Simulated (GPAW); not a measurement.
Here is a GPAW 26.7.0 calculation.

Contents of run.py:

```python
from ase import Atoms
from ase.dft.bandgap import bandgap
from ase.io import write
from ase.units import GPa
from gpaw import GPAW, PW

atoms = Atoms(['Ti', 'Ti', 'Ti', 'Ti', 'Ti', 'Ti', 'Al', 'Al', 'C', 'C', 'C', 'C'],
              cell=[[3.072, 0.0, 0.0],
                    [-1.536, 2.6604300404, 0.0],
                    [0.0, 0.0, 18.73]],
              scaled_positions=[[0.6666666667, 0.3333333333, 0.871],
                                [0.3333333333, 0.6666666667, 0.371],
                                [0.6666666667, 0.3333333333, 0.629],
                                [0.3333333333, 0.6666666667, 0.129],
                                [0.0, 0.0, 0.5],
                                [0.0, 0.0, 0.0],
                                [0.0, 0.0, 0.75],
                                [0.0, 0.0, 0.25],
                                [0.6666666667, 0.3333333333, 0.4299],
                                [0.3333333333, 0.6666666667, 0.9299],
                                [0.6666666667, 0.3333333333, 0.0701],
                                [0.3333333333, 0.6666666667, 0.5701]],
              pbc=True)

calc = GPAW(mode=PW(800),
            xc='LDA',
            kpts={'size': (7, 7, 1), 'gamma': True},
            occupations={'name': 'fermi-dirac', 'width': 0.05},
            nbands=84,
            convergence={'density': 1e-05, 'energy': 1e-05},
            maxiter=150,
            txt='gpaw.txt')
atoms.calc = calc
energy = atoms.get_potential_energy()
forces = atoms.get_forces()
stress = atoms.get_stress()
calc.write('gs.gpw')
write('result.traj', atoms)
print(f'Energy: {energy:.6f} eV')
print('Forces (eV/A):')
print(forces.round(4))
print('Stress (GPa):', (stress / GPa).round(3))
print('Fermi level:', round(calc.get_fermi_level(), 4), 'eV')
print(f'Gap: {bandgap(calc)[0]:.4f} eV, direct: {bandgap(calc, direct=True)[0]:.4f} eV')

path = atoms.cell.bandpath('GMKGALHA,LM,KH', npoints=100, eps=1e-4)
bs_calc = calc.fixed_density(kpts=path, symmetry='off', nbands=119,
                             convergence={'bands': 'CBM+6.0', 'eigenstates': 1e-6}, txt='bands.txt')
bs = bs_calc.band_structure()
bs.write('bs.json')
print(f'Gap on the path: {bandgap(bs_calc)[0]:.4f} eV')
```

Potentials or basis: the program's PAW data sets (release 1.2.1) made for this functional, pw.

The run is started by

```bash
$ OMP_NUM_THREADS=1 python run.py
```

(1) Predict the largest force.

(2) Predict the band gap along the path.

(3) Predict the pressure.

## Answers

(1) 0.869 eV/Å.

(2) none (metal or under the smearing width).

(3) -10.2 GPa.

Cost: the LDA band structure behind this (12 atoms in its input) took 26 min (wall time) on one thread of Arm Neoverse V1. The host was shared with other jobs, which can slow a run.
